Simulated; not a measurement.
SnF4

```yaml
crystal:
  lattice:
    - [-2.02500, 2.02500, 3.96500]
    - [2.02500, -2.02500, 3.96500]
    - [2.02500, 2.02500, -3.96500]
  atoms:
    - { symbol: Sn, position: [0.00000, 0.00000, 0.00000] }
    - { symbol: F, position: [0.23700, 0.23700, 0.00000] }
    - { symbol: F, position: [0.76300, 0.76300, 0.00000] }
    - { symbol: F, position: [0.50000, 0.00000, 0.50000] }
    - { symbol: F, position: [0.00000, 0.50000, 0.50000] }
```

Atom numbers follow the list: Sn1, F2, F3, F4, F5.

The geometry is COD entry 1528582, unchecked; take it as a test cell.

Spin–orbit coupling is left out, though it moves levels of the heavy atoms by tenths of an eV or more.

Levels of theory: DFT, PBE, all-electron LAPW, scalar-relativistic; DFT, PBE, PAW with the program's default frozen-core files, scalar-relativistic.

For LAPW: a Γ-centred 6×6×8 k mesh, Fermi–Dirac smearing of 0.03 eV, basis error target 1 meV/atom, no spin polarisation; this mesh doesn't keep the crystal's whole symmetry, which leaves small spurious terms. PAW takes a cutoff of 420 eV at this cell. The runs share mesh, smearing and spin set-up. Values come from LAPW unless marked.

| Quantity | Value |
| --- | --- |
| Largest force | 0.647 eV/Å on F2 |
| Pressure at this cell | 8.43 GPa |
| Bader charges (from the PAW run) | Sn1 +2.78, F2 -0.66, F4 -0.72 e |
| Band gap | 3.57 eV, indirect from X (0, 0, 0.5) to Γ |
| Löwdin charges (with 0.17 e of the cell spilling out of the atomic basis, so their sizes and signs hang on that basis) | Sn1 2.04, F2 -0.48, F4 -0.46 e |
| Volume per atom | 13.01 Å³ |

Task: Stress xx, yy, zz (compression positive): what does the calculation give?

Result: 8.32, 8.32, 8.67 GPa.

Task: Give the computed value. Smallest direct gap on the path.

Result: 3.80 eV.

Of two timed runs behind this (inputs of 5 atoms), the shorter needed 16 s of wall time and the longer 34 s, on 2 threads (processor not recorded). The program was a development build.
